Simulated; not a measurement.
## Property card for ScB$_{2}$

Theory: DFT PBEsol, scalar-relativistic, plane waves, PAW.

Plane waves to 420 eV, a k mesh through Γ of 18×18×12 on the computed 3-atom cell and Gaussian smearing (0.10 eV); no spin polarisation.

The structure is relaxed at this level of theory with its symmetry kept. Whether it is the stable form of this composition wasn't checked.

```cif
data_structure
_symmetry_space_group_name_H-M 'P 1'
_symmetry_Int_Tables_number 1
_cell_length_a 3.1260
_cell_length_b 3.1260
_cell_length_c 3.4837
_cell_angle_alpha 90.000
_cell_angle_beta 90.000
_cell_angle_gamma 120.000
_cell_volume 29.48
loop_
_atom_site_label
_atom_site_type_symbol
_atom_site_fract_x
_atom_site_fract_y
_atom_site_fract_z
_atom_site_occupancy
Sc1 Sc 0.00000 0.00000 0.00000 1
B1 B 0.33333 0.66667 0.50000 1
B2 B 0.66667 0.33333 0.50000 1
```

```json
{
 "Space group": "P6/mmm (No. 191)",
 "Volume per atom": "66.3 bohr³",
 "Formation energy from the elements' standard states (uncorrected)": "-0.894 eV/atom",
 "Kohn–Sham band gap": "none (metal)",
 "Density of states at the Fermi level": "0.98 states/eV per cell",
 "Löwdin character within 0.5 eV of the Fermi level": "Sc 3d 67 %, B 2p 29 %",
 "Bulk modulus": "199 GPa",
 "Its pressure derivative": "3.8",
 "Bader charges (e)": "Sc (1 in the cell) 1.49, B (2 in the cell) -0.75"
}
```

Cost: 8 of the runs behind this (inputs of 2 to 12 atoms) took 0.59 to 96 s of wall time each (median 50 s), on 1 to 8 threads of AMD EPYC 7571 (where recorded). Of these: PBEsol fixed-volume relaxation (4 runs), 48 to 56 s each on one thread; PBEsol cell relaxation, 96 s on one thread. The times give a sense of scale, and aren't a controlled comparison. Some hosts were shared, so the times are rough. The program was a development build.
